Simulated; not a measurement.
# Field gradients of In₂O₃ from run to run

Cell of run 1: a computed structure from the Materials Project (it need not be an observed phase), atoms as given.

Space group R-3c:H (No. 167); a = 5.5162, c = 14.5911 Å, γ = 120.00°.

```
site  Wyckoff  site symmetry       x       y       z
  In      12c             3.  0.0000  0.0000  0.1429
   O      18e             .2  0.6298  0.9632  0.9167
```

One atom of each set is listed; the run and its k-mesh use a cell of 10 atoms with edges of 5.81, 5.81, 5.81 Å.

Relaxed positions (PBE, cell held):

In (0.0000, 0.0000, 0.1423)
O (0.6296, 0.9630, 0.9167)

All runs are DFT with the program (plane waves and PAW, scalar-relativistic unless spin–orbit coupling is named, Γ-centred meshes, Fermi–Dirac smearing where given) in this cell.

Run 1: PBE, atoms as given; 420 eV, 6×6×6 k-points, smearing 0.01 eV.
Run 2: r2SCAN, atoms as given; 500 eV, 6×6×6 k-points, smearing 0.01 eV.
Run 3: PBE, atoms relaxed; 420 eV, 6×6×6 k-points, smearing 0.01 eV.
Run 4: r2SCAN, at the relaxed atoms; 500 eV, 6×6×6 k-points, smearing 0.01 eV.
Run 5: r2SCAN, atoms relaxed; 500 eV, 6×6×6 k-points, smearing 0.01 eV.

```csv
run,In V_zz (η),O V_zz (η)
1,4.38 (0.00),-4.55 (0.54)
2,4.48 (0.00),-4.32 (0.55)
3,4.64 (0.00),-4.52 (0.55)
4,?,?
5,4.44 (0.00),-4.35 (0.55)
```

V_zz in 10²¹ V/m².

(1) Estimate the row of run 4.

Answers

(1) In: 4.73 (0.00); O: -4.29 (0.56). It lies nearest to run 3, from whose tensors on these sites it differs by 0.24 at most (largest principal value of the difference, on O). Taken one at a time, the positions of the atoms (as given or relaxed) move the tensors on these sites by up to 0.29 (largest principal value of the change, on In), the functional (r2SCAN with its higher cutoff) by 0.24 (O).

Without spin–orbit coupling (the program notes it for In) the gradients can shift by some per cent, and by up to a factor of two, as the program warns. Without spin–orbit coupling (the program notes it for In) the gradients can shift by some per cent, and by up to a factor of two, as the program warns. The cell isn't the equilibrium one in runs 1, 3 (calculated pressure 5, 5 GPa), and the entry's cell may itself be off.

Run times: 5 timed runs behind this (inputs of 10 atoms) took 17 to 81 s of wall time each (median 38 s), on one thread of Arm Neoverse V2. Launch command: `dft run input.yaml --threads 1 --pin off --max-ram 3072MiB --backend cpu --events-out ev --progress --plain --runs-dir out`. The hosts were shared, so the times are rough. The program was a development build.
